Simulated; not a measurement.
## Putting H into TiRh

All numbers below come from DFT r2SCAN, scalar-relativistic, plane waves, PAW.

Plane waves to 500 eV, a k mesh through Γ of 12×12×10 on the computed 2-atom cell and Gaussian smearing (0.10 eV); no spin polarisation for the host; each changed cell takes a mesh and smearing chosen by its own gap and starts from the host's moments or customary ones, or runs without spin. Cells and atoms are relaxed to the nearest stationary point that keeps the symmetry of their start (forces under 0.02 to 0.04 eV/Å, stress under 0.1 to 0.2 GPa); energies are at zero smearing, without zero-point or thermal terms.

Relaxed host (gap on the mesh 0 eV):

```
Ti Rh
1.0
     2.94839    0.00000    0.00000
     0.00000    2.94839    0.00000
     0.00000    0.00000    3.38550
Ti Rh
1 1
Direct
  0.50000 0.50000 0.50000
  0.00000 0.00000 0.00000
```

Cases: (1) 4 H in a 1×1×1 repeat of the cell, at (0.250 0.500 0.000), (0.750 0.500 0.000), (0.500 0.250 0.000), (0.500 0.750 0.000) in fractions of that repeat, 1.65 Å from the nearest atom of the relaxed host; (2) 1 H in a 2×2×1 repeat of the cell, at (0.500 0.500 0.500) in fractions of that repeat, 1.69 Å from the nearest atom of the relaxed host.

**Question.** Give the energy per H taken from half an H2 molecule (negative: uptake is favourable), the swelling and the final surroundings.

**Answer.**
| case | formula | energy per H (eV) | ΔV (%) | principal strains (%) | nearest host atoms of the first H | gap (eV) |
| --- | --- | --- | --- | --- | --- | --- |
| 1 | TiH4Rh | 0.69 | +40.9 | +26.5 +26.5 -11.9 | 4 (RhTi) from 1.90 Å | 0 |
| 2 | Ti4HRh4 | 0.01 | +2.1 | +4.5 -1.1 -1.1 | 2 (Rh) from 1.77 Å | 0 |

Each ion keeps what symmetry its start has, so a lower place off a symmetric site can be missed, above all for H.

Relaxed structure of case 2, the lowest per ion:

```
Ti Rh H
1.0
     5.83014    0.00000    0.00000
     0.00000    5.83014    0.00000
     0.00000    0.00000    3.53635
Ti Rh H
4 4 1
Direct
  0.24611 0.24611 0.50000
  0.24611 0.75389 0.50000
  0.75389 0.24611 0.50000
  0.75389 0.75389 0.50000
  0.00000 0.00000 0.00000
  0.00000 0.50000 0.00000
  0.50000 0.00000 0.00000
  0.50000 0.50000 0.00000
  0.50000 0.50000 0.50000
```

In TiH4Rh a bond of the host changes by more than 0.6 Å or the volume by a third: the framework has rearranged or swollen or shrunk strongly, and the figure may no longer describe a topotactic step.

Cost: 4 runs of about 7.2 core-minutes in all, on Arm Neoverse V2 (shared hosts).